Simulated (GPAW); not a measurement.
## TaF3 in GPAW: the effect of strain biaxial xy

Crystal: TaF3.

```
Ta F
1.0
     3.74515    0.00000    0.00000
     0.00000    3.74515    0.00000
     0.00000    0.00000    3.90120
Ta F
1 3
Direct
  0.00000 0.00000 0.00000
  0.00000 0.00000 0.50000
  0.00000 0.50000 0.00000
  0.50000 0.00000 0.00000
```

Alike in all runs:

* Program: GPAW 26.7.0
* Task: single point
* Functional: PBEsol
* Potentials or basis: PAW data sets generated in the run's folder for this functional
* Cutoff: 800 eV
* Basis: pw
* k mesh: 7 × 7 × 7
* Occupations: fermi-dirac, width 0.05 eV
* Spin: no spin polarisation
* Maxiter: 150

Q: One run gave: pressure 19.3 GPa. Which strain biaxial xy did it use?
A. -0.04
B. -0.02
C. 0
D. -0.01
E. 0.04

A: C.

```csv
strain biaxial xy,pressure (GPa)
-0.04,39.2
-0.02,28.2
-0.01,23.5
0,19.3
0.01,15.4
0.02,12.0
0.04,6.2
```

Caveats: the density grid can change from cell to cell, which puts small steps into energies and stress.

Timing: 7 timed runs behind this (PBEsol single point; inputs of 4 atoms) needed 40 to 80 s of wall time each (median 76 s), on one thread of Arm Neoverse V1. The hosts were shared, so the times are rough.
